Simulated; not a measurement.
# ZnNi (Pm-3m) in the unnamed code: convergence with scf convergence dr2 threshold

Aim: find how far scf convergence dr2 threshold must go before the results for ZnNi settle, at r2SCAN. This setting moves, with any that are tied to it; all else stays.

Program: the unnamed code. These are calculated values, not measurements. Logs are shortened: lines on timing, memory, paths and dates and some standing lists are left out, and cuts for length are marked.

## (1) The structure

The structure is cubic, space group Pm-3m (No. 221). Conventional cell: a = 2.908 Å, b = 2.908 Å, c = 2.908 Å, α = 90.00°, β = 90.00°, γ = 90.00°. Zn (site symmetry m-3m) is surrounded by 8 Ni at 2.52 Å. Ni (site symmetry m-3m) is surrounded by 8 Zn at 2.52 Å.

## (2) With scf convergence dr2 threshold 0.01

Contents of input.yaml:

```yaml
crystal:
  lattice:
    - [2.9083, 0.0, 0.0]
    - [0.0, 2.9083, 0.0]
    - [0.0, 0.0, 2.9083]
  atoms:
    - { symbol: Zn, position: [0.5, 0.5, 0.5] }
    - { symbol: Ni, position: [0.0, 0.0, 0.0], spin: 1.0 }
hamiltonian:
  xc: r2scan
  pseudopotentials: { kind: paw, source: jth }
magnetization:
  spin_polarized: true
kpoints:
  mp_grid: { grid: [8, 8, 8] }
scf:
  occupations: { method: fermi_dirac, width: 0.1 }
  convergence: { dr2_threshold: 0.01 }
output:
  forces: true
  stress: true
  eigenvalues: true
```

Potentials or basis: JTH PAW.

Command:

```
dft run input.yaml --threads 2 --pin off --max-ram 5632MiB --backend cpu --events-out ev --progress --plain --runs-dir out
```

The program printed:

```text
Warning: the checks of this Zn dataset prove no rule for summing its radial tables, as where they were carried onto another mesh than they were made on, and Gregory's rule is taken, under which a leading mesh point left out moves its sums only by what lay on the interval it spanned. That does not make them correct, and they differ from Quantum ESPRESSO's on this file; a re-export a fraction of a mesh step off can move them. hamiltonian.pseudopotentials.radial_quadrature: simpson_from_first_knot sums it by `pw.x`'s rule; on a PAW file no value gives `pw.x`'s numbers. What more to know: hamiltonian.pseudopotentials.radial_quadrature, in the input reference
Warning: the checks of this Ni dataset prove no rule for summing its radial tables, as where they were carried onto another mesh than they were made on, and Gregory's rule is taken, under which a leading mesh point left out moves its sums only by what lay on the interval it spanned. That does not make them correct, and they differ from Quantum ESPRESSO's on this file; a re-export a fraction of a mesh step off can move them. hamiltonian.pseudopotentials.radial_quadrature: simpson_from_first_knot sums it by `pw.x`'s rule; on a PAW file no value gives `pw.x`'s numbers. What more to know: hamiltonian.pseudopotentials.radial_quadrature, in the input reference
Warning: scf.convergence.dr2_threshold = 1e-2 eV is looser than this run's default, which is 1e-7 eV or tighter. The error in the forces grows as the threshold's square root, so leave the key out unless less accurate forces are enough
Warning: output.stress: scf.convergence.dr2_threshold = 1e-2 eV is looser than the 2e-10 eV advised for a printed stress (1e-10 eV for each atom of the cell: 2). What an SCF threshold leaves in a stress goes as its square root, and in the free energy as the threshold itself, and one threshold admits the most on a small cell: of the crystals measured, under no hybrid functional and no lock of the moments, on runs that ended without the residual-converged pass, on stresses that held no estimate of that error, the worst erred by over 100 MPa in a component at 1e-7 eV an atom and by under 5 at 1e-10. Set scf.convergence.dr2_threshold to 2e-10 eV or tighter. The threshold is an SCF's pass mark: one that does not reach it within its budget of iterations ends unconverged, or closes short of it on a stop that the run arms, and scf.convergence.dr2_threshold's page says what that costs each kind of run
Warning: RAYON_NUM_THREADS=2 ignored (pool sized by the plan → 2); use --threads N
Engine: dft, x86_64-unknown-linux-gnu
Pseudopotentials: kind: paw
Pseudopotential: Zn, paw, valence charge 12, recommended cutoff 1080 eV (normal), Zn.paw
Pseudopotential: Ni, paw, valence charge 18, recommended cutoff 2400 eV (normal), Ni.paw
Functional definition: r2SCAN
  parameter k0 = 0.174
  parameter k1 = 0.065
  parameter a1 = 4.9479
  exchange = r2scan_x(k0 = k0, k1 = k1, a1 = a1)
  correlation = r2scan_c
Crystal: 2 atoms, lattice volume = 24.599 Å³
Basis set: ecut = 2400 eV, 6619 PW (Γ), exchange–correlation on 240×240×240 points (64 copies of the dense FFT grid, shifted against one another)
Bands: 20, of which v1, the nominal top of the filled ones, is band 15 counted from 1 (14 counted from 0)
Symmetry: 48 space group operations
Space group: Pm-3m (ITA 221), of the structure as read, at distance tolerance 2.9e-5 Å
Magnetic group: BNS 221.92 (UNI 1594), of the structure as read, at distance tolerance 2.9e-5 Å
k-points: 35 of 512
Non-local potential: Zn, projectors of the file, l = 0: 2, l = 1: 2, l = 2: 2
Non-local potential: Ni, projectors of the file, l = 0: 2, l = 1: 2, l = 2: 2
PAW form: soft (Blöchl's): semilocal exchange-correlation on the pseudo side does not see the compensation charge
PAW frozen core: Zn, regenerated for the run's functional (the file was generated under x = pbe(κ = 0.804, μ = 0.2195149727645171), c = pbe(β = 0.06672455060314922))
PAW frozen core: Ni, regenerated for the run's functional (the file was generated under x = pbe(κ = 0.804, μ = 0.2195149727645171), c = pbe(β = 0.06672455060314922))
PAW one-centre angular grid: Zn, 590 points (default); XC on 160 Gauss nodes
PAW one-centre angular grid: Ni, 590 points (default); XC on 160 Gauss nodes
Initial density: superposition of atomic densities (chi_scale 0.1, normalization cell)
Starting moments: Σ|m| = 1 μB on 1 of 2 sites
Initial wavefunctions: pseudopotential atomic-orbital guess
[... 13 lines left out ...]
SCF iter  10: F=—  HF=-9169.237300 eV  |F-HF|=—  |Δ(HF+E_count)|=   8.60e-4  Δρ=6.36e-4 (↑6.36e-4 ↓5.24e-4)  dr2=3.32e-6  dr2_τ=1.37e-5  dr2_m=7.55e-5  M=0.113 μB ∫|m|=0.156 μB  β_m=1.00  ethr=1.55e-7  ⟨swp⟩=9.4  Hψ=8479  notcnv=0  κ⁻¹=2.4e-5(r=6)
SCF iter  11: F=—  HF=-9169.237324 eV  |F-HF|=—  |Δ(HF+E_count)|=   2.39e-5  Δρ=5.46e-4 (↑5.46e-4 ↓4.55e-4)  dr2=2.39e-6  dr2_τ=1.02e-5  dr2_m=5.62e-5  M=0.113 μB ∫|m|=0.156 μB  β_m=1.00  ethr=1.11e-8  ⟨swp⟩=3.2  Hψ=4055  notcnv=0  κ⁻¹=1.2e-6(r=7)
SCF iter  12: F=—  HF=-9169.237342 eV  |F-HF|=—  |Δ(HF+E_count)|=   1.79e-5  Δρ=4.81e-4 (↑4.81e-4 ↓3.69e-4)  dr2=3.59e-6  dr2_τ=7.31e-6  dr2_m=4.05e-5  M=0.113 μB ∫|m|=0.156 μB  β_m=1.00  ethr=7.97e-9  ⟨swp⟩=3.2  Hψ=5043  notcnv=0  κ⁻¹=2.9e-7(r=8)
SCF iter  13: F=-9169.237373 eV  HF=-9169.237377 eV  |F-HF|=3.40e-6  |Δ(HF+E_count)|=   3.51e-5  Δρ=2.16e-4 (↑2.16e-4 ↓8.30e-5)  dr2=4.94e-6  dr2_τ=1.00e-6  dr2_m=4.95e-6  M=0.110 μB ∫|m|=0.151 μB  ethr=7.97e-9  ⟨swp⟩=5.0  Hψ=6815  notcnv=0
SCF 1 converged in 13 iterations: F = -9169.237373 eV  dr2 = 4.94e-6
solved again in the potential of the output density, not every published eigenvalue holds within its bar: in spin ↑, 174 eigenvalues moved, the lowest at band 0; the one that moved furthest (k=34, band 0), published at -90.458 eV, moved by -0.013 eV, against a bar of 0.010 eV; in spin ↓, 247 eigenvalues moved, the lowest at band 0; the one that moved furthest (k=34, band 0), published at -90.248 eV, moved by -0.015 eV, against a bar of 0.010 eV (bands and k-points counted from 0; bands.shift_under_output_density.table_levels in the report). At each k-point, in each spin channel, the i-th published eigenvalue, in ascending order, is compared with the i-th on the output side: "moved" is said of an eigenvalue by its index, where the two differ by more than its bar. The level there was still moving when the self-consistency loop ended, or the two rows pair different levels: a move about equal to the distance to the next published one (band + 1 or band - 1 at that k-point) is a sign that the rows do. An eigenvalue that was not read stands at or over a band that did not come within the tolerance in that solve, or its shift or its bar came out as no number: whether it is settled is not known. No published value changes. The table publishes no pair of band edges (a metal's, for one, or one whose gap the smearing's tails bridge, one under two Fermi levels, one with no empty band)
this state was not tested for a lower state beside it, because the mixer in use, unlike msr1, does not test its closes by its own steps (another_mixer; see scf.mixing.algorithm and scf.lower_state_search)
SCF converged after 13 iterations
Magnetization: 0.1098 μB (15.0549 up, 14.9451 down)
Absolute magnetization: 0.1509 μB (∫|ρ↑−ρ↓|, with the PAW one-centre terms)
Spin contamination: 0.0062 ħ² per cell (⟨S²⟩ above its minimum at these occupations)
Per-site moments (μB) at R_I (Å): [(-0.005342041868569608, 1.0389479437533418), (0.12981454134563936, 1.0389479437533418)]
Free energy (F): -9169.237373 eV
Harris-Foulkes:  -9169.237377 eV  (|F-HF|=3.40e-6)
Internal energy: -9169.206243 eV  (E = F + TS)
E sigma→0 (E₀):  -9169.221808 eV
Entropy (-TS):   -0.031131 eV (-15.565 meV/atom)
Fermi energy:    16.162711 eV
--- Per-component energies (eV) ---
  E_band       = -222.626395
  E_kinetic    = 969.817570
  E_local      = -4849.275241  (includes V_loc(G=0)·N_el)
  E_nonlocal   = 313.351556
  E_hartree    = 1571.746660
  E_xc         = -218.653589
  E_vxc        = -324.632045  (∫ρ·V_xc dr)
  E_paw        = -2810.824940  (= ΣΔE_a)
  E_vpaw       = 497.712025  (= ΣTr[D̂ρ^β])
  E_aug_tail   = 0.000086  (compensation charges beyond the density's cutoff)
  E_vtau       = 26.771888  (kinetic-family band-sum trace: ∫τ·v_τ [+ j·A + Jᵃ·Aᵃ] dr)
  E_ewald      = -4144.896483
  E_core_change = -0.471861  (= ΣΔE_core)
  E_smearing   = -0.031131  (= −TS)
  E_closure    = -0.000000  (closes the sum)
  Σ components = -9169.237373   (vs F -9169.237373, Δ=0.00e0)
--- Forces (eV/Å), atoms counted from 1 ---
  atom   1  Zn     0.00000000    -0.00000000    -0.00000000
  atom   2  Ni    -0.00000000    -0.00000000    -0.00000000
  max |Σ_I F_I| component: 3.54e-29 eV/Å
--- Stress (GPa, compression-positive) ---
       -8.538430      -0.000000      -0.000000
       -0.000000      -8.538430       0.000000
        0.000000       0.000000      -8.538430
  P = ⅓ Tr σ = -8.5384 GPa (-85.384 kbar)
--- Band table (eV; the first three rows and the last of 70) ---
  k-point 0 ↑: bands = ["-90.4615", "-49.3803", "-49.3803", "-49.3803", "5.8447", "8.4229", "8.4229", "9.2183", "9.2183", "9.2183", "13.8970", "13.8970", "15.1678", "15.1678", "15.1678", "23.7249", "23.7249", "23.7249", "28.9480", "28.9480"]
  k-point 1 ↑: bands = ["-90.4613", "-49.3834", "-49.3801", "-49.3801", "6.1481", "8.4578", "8.4897", "9.1907", "9.1907", "9.2302", "13.8829", "13.9096", "15.0402", "15.0402", "15.1570", "21.5281", "24.2111", "24.2111", "29.0805", "30.0834"]
  k-point 2 ↑: bands = ["-90.4609", "-49.3907", "-49.3795", "-49.3795", "7.0127", "8.5436", "8.6882", "9.1247", "9.1247", "9.2592", "13.7984", "13.8474", "14.7608", "14.7608", "15.1308", "18.3972", "25.5580", "25.5580", "29.4877", "30.7378"]
  k-point 34 ↓: bands = ["-90.2483", "-49.1911", "-49.1911", "-49.1911", "8.5716", "8.5716", "8.5716", "9.5264", "9.5264", "12.9574", "12.9574", "12.9574", "15.8047", "15.8047", "21.3020", "21.6601", "21.6601", "21.6601", "22.2185", "22.2185"]
```

Wall time 2.2 min (2 threads of Intel Xeon at 2.50GHz (Skylake/Cascade Lake), shared host); peak memory 1.7 GiB.

What came out:

```
Free energy            : -9169.2374 eV
Pressure               : -8.5 GPa
Band gap on the k mesh : none (metal or under the smearing width)
Net moment             : 0.11 μB per cell
Absolute moment        : 0.15 μB per cell
Site moments           : Zn -0.01; Ni +0.13 μB
```

## (3) With scf convergence dr2 threshold 0.001

Changes to input.yaml since step 2:

```diff
@@ -17,3 +17,3 @@
   occupations: { method: fermi_dirac, width: 0.1 }
-  convergence: { dr2_threshold: 0.01 }
+  convergence: { dr2_threshold: 0.001 }
 output:
```

Potentials or basis: JTH PAW.

Command:

```
dft run input.yaml --threads 2 --pin off --max-ram 5632MiB --backend cpu --events-out ev --progress --plain --runs-dir out
```

Run time: 1.9 min. Hardware: 2 threads of Intel Xeon at 2.50GHz (Skylake/Cascade Lake), shared host; peak memory 1.7 GiB.

What came out:

```
Free energy            : -9169.2374 eV
Pressure               : -8.5 GPa
Band gap on the k mesh : none (metal or under the smearing width)
Net moment             : 0.11 μB per cell
Absolute moment        : 0.14 μB per cell
Site moments           : Zn -0.01; Ni +0.12 μB
```

## (4) With scf convergence dr2 threshold 0.0001

Changes to input.yaml since step 3:

```diff
@@ -17,3 +17,3 @@
   occupations: { method: fermi_dirac, width: 0.1 }
-  convergence: { dr2_threshold: 0.001 }
+  convergence: { dr2_threshold: 0.0001 }
 output:
```

Command:

```
dft run input.yaml --threads 2 --pin off --max-ram 5632MiB --backend cpu --events-out ev --progress --plain --runs-dir out
```

Run time: 2.1 min. Hardware: 2 threads of Intel Xeon at 2.50GHz (Skylake/Cascade Lake), shared host; peak memory 1.7 GiB.

Results:

* Free energy: -9169.2374 eV
* Pressure: -8.5 GPa
* Band gap on the k mesh: none (metal or under the smearing width)
* Net moment: 0.10 μB per cell
* Absolute moment: 0.14 μB per cell
* Site moments: Zn -0.00; Ni +0.12 μB

## (5) With scf convergence dr2 threshold 1e-05

Changes to input.yaml since step 4:

```diff
@@ -17,3 +17,3 @@
   occupations: { method: fermi_dirac, width: 0.1 }
-  convergence: { dr2_threshold: 0.0001 }
+  convergence: { dr2_threshold: 1.0e-05 }
 output:
```

Command:

```
dft run input.yaml --threads 2 --pin off --max-ram 5632MiB --backend cpu --events-out ev --progress --plain --runs-dir out
```

Run time: 2.6 min. Hardware: 2 threads of Intel Xeon at 2.50GHz (Skylake/Cascade Lake), shared host; peak memory 1.7 GiB.

Results:

```
Free energy            : -9169.2374 eV
Pressure               : -8.5 GPa
Band gap on the k mesh : none (metal or under the smearing width)
Net moment             : 0.10 μB per cell
Absolute moment        : 0.14 μB per cell
Site moments           : Zn -0.00; Ni +0.12 μB
```

## (6) With scf convergence dr2 threshold 1e-06

Changes to input.yaml since step 5:

```diff
@@ -17,3 +17,3 @@
   occupations: { method: fermi_dirac, width: 0.1 }
-  convergence: { dr2_threshold: 1.0e-05 }
+  convergence: { dr2_threshold: 1.0e-06 }
 output:
```

Potentials or basis: JTH PAW.

Command:

```
dft run input.yaml --threads 2 --pin off --max-ram 5632MiB --backend cpu --events-out ev --progress --plain --runs-dir out
```

Run time: 1.8 min. Hardware: 2 threads of Intel Xeon at 2.50GHz (Skylake/Cascade Lake), shared host; peak memory 1.7 GiB.

The run converged. Its results:

| Quantity | Value |
| --- | --- |
| Free energy | -9169.2374 eV |
| Pressure | -8.5 GPa |
| Band gap on the k mesh | none (metal or under the smearing width) |
| Net moment | 0.10 μB per cell |
| Absolute moment | 0.14 μB per cell |
| Site moments | Zn -0.00; Ni +0.12 μB |

## (7) With scf convergence dr2 threshold 1e-07

Changes to input.yaml since step 6:

```diff
@@ -17,3 +17,3 @@
   occupations: { method: fermi_dirac, width: 0.1 }
-  convergence: { dr2_threshold: 1.0e-06 }
+  convergence: { dr2_threshold: 1.0e-07 }
 output:
```

Command:

```
dft run input.yaml --threads 2 --pin off --max-ram 5632MiB --backend cpu --events-out ev --progress --plain --runs-dir out
```

Wall time 1.9 min (2 threads of Intel Xeon at 2.50GHz (Skylake/Cascade Lake), shared host); peak memory 1.7 GiB.

Results (log left out):

```
Free energy            : -9169.2374 eV
Pressure               : -8.5 GPa
Band gap on the k mesh : none (metal or under the smearing width)
Net moment             : 0.10 μB per cell
Absolute moment        : 0.14 μB per cell
Site moments           : Zn -0.00; Ni +0.12 μB
```

## (8) With scf convergence dr2 threshold 1e-09

Changes to input.yaml since step 7:

```diff
@@ -17,3 +17,3 @@
   occupations: { method: fermi_dirac, width: 0.1 }
-  convergence: { dr2_threshold: 1.0e-07 }
+  convergence: { dr2_threshold: 1.0e-09 }
 output:
```

Command:

```
dft run input.yaml --threads 2 --pin off --max-ram 5632MiB --backend cpu --events-out ev --progress --plain --runs-dir out
```

It took 2 min on 2 threads of Intel Xeon at 2.50GHz (Skylake/Cascade Lake), shared host; peak memory 1.7 GiB.

Results (log left out):

```yaml
Free_energy: -9169.2374 eV
Pressure: -8.5 GPa
Band_gap_on_the_k_mesh: none (metal or under the smearing width)
Net_moment: 0.10 μB per cell
Absolute_moment: 0.14 μB per cell
Site_moments: Zn -0.00; Ni +0.12 μB
```

## (9) With scf convergence dr2 threshold 1e-11

Changes to input.yaml since step 8:

```diff
@@ -17,3 +17,3 @@
   occupations: { method: fermi_dirac, width: 0.1 }
-  convergence: { dr2_threshold: 1.0e-09 }
+  convergence: { dr2_threshold: 1.0e-11 }
 output:
```

Potentials or basis: JTH PAW.

Command:

```
dft run input.yaml --threads 2 --pin off --max-ram 5632MiB --backend cpu --events-out ev --progress --plain --runs-dir out
```

It took 2.1 min on 2 threads of Intel Xeon at 2.50GHz (Skylake/Cascade Lake), shared host; peak memory 1.7 GiB.

It converged, with:

```yaml
Free_energy: -9169.2374 eV
Pressure: -8.5 GPa
Band_gap_on_the_k_mesh: none (metal or under the smearing width)
Net_moment: 0.10 μB per cell
Absolute_moment: 0.14 μB per cell
Site_moments: Zn -0.00; Ni +0.12 μB
```

## (10) Result

| scf convergence dr2 threshold | energy less the tightest run, at zero smearing (meV/atom) | absolute moment (μB) | SCF cycles | CPU time (s) | peak memory (GiB) |
| --- | --- | --- | --- | --- | --- |
| 0.01 | -0.15 | 0.15 | 13 | 160 | 1.7 |
| 0.001 | -0.08 | 0.14 | 14 | 160 | 1.7 |
| 0.0001 | -0.01 | 0.14 | 18 | 170 | 1.7 |
| 1e-05 | 0.00 | 0.14 | 27 | 250 | 1.7 |
| 1e-06 | 0.00 | 0.14 | 21 | 180 | 1.7 |
| 1e-07 | 0.00 | 0.14 | 22 | 180 | 1.7 |
| 1e-09 | 0.00 | 0.14 | 23 | 200 | 1.7 |
| 1e-11 | 0.00 | 0.14 | 26 | 210 | 1.7 |

Against the tightest run, the energy stays within 1 meV/atom from 0.01 on; the absolute moment stays within 0.02 μB from 0.01 on. The tightest run that finished is the yardstick and may itself not be fully converged.

Caveats: the magnetic or orbital state may not be the lowest.
